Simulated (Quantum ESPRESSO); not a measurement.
## TaRu in Quantum ESPRESSO: the effect of strain

The system is TaRu.

```
CELL_PARAMETERS angstrom
1.58796 -2.24795 0.00000
1.58796 2.24795 0.00000
0.00000 0.00000 4.16242
ATOMIC_POSITIONS crystal
Ta 0.50000 0.50000 0.50000
Ru 0.00000 0.00000 0.00000
```

The cell comes from a database or a generator and needn't be the stable form of this composition.

Alike in all runs:

- Program: Quantum ESPRESSO 7.5
- Task: relaxation of the atoms
- Functional: PBEsol
- Potentials or basis: GBRV 1.5 PBEsol
- Cutoff: 762 eV
- Density cutoff: 6095 eV
- k mesh: 7 × 7 × 5
- Occupations: fermi-dirac, width 0.05 eV
- Spin: no spin polarisation
- Kind of strain: biaxial_xy
- Mixing beta: 0.5
- Most SCF iterations: 120
- SCF threshold: 4e-10 Ry
- Most ionic steps: 40
- Forc conv thr: 0.0004 Ry/bohr
- Etot conv thr: 1e-05 Ry

Each run relaxes the cell or the atoms first.

```csv
strain,pressure (GPa)
-0.04,12.0
-0.02,0.7
-0.01,-4.2
0,-8.7
0.01,-12.8
0.02,-16.5
0.04,?
```

Task: What does the run with strain 0.04 give?

Result: Pressure -22.7 GPa.

Worked out: A parabola through the other rows of the pressure, of slope -256 GPa per unit of strain there, extrapolates to -22.5 GPa, against the run's -22.7.

Caveats: the relaxation stopped at its first step, so nothing moved.

Runs at the PBE level aren't shown here.

Time and hardware: 7 timed runs behind this (PBEsol relaxation; inputs of 2 atoms) took 11 to 20 s of wall time each (median 12 s), on 2 MPI ranks of Intel Xeon 6975P-C (Granite Rapids). Launch command: `OMP_NUM_THREADS=1 mpirun -n 2 pw.x -nk 2 -in pw.in > pw.out`. The hosts were shared, so the times are rough.
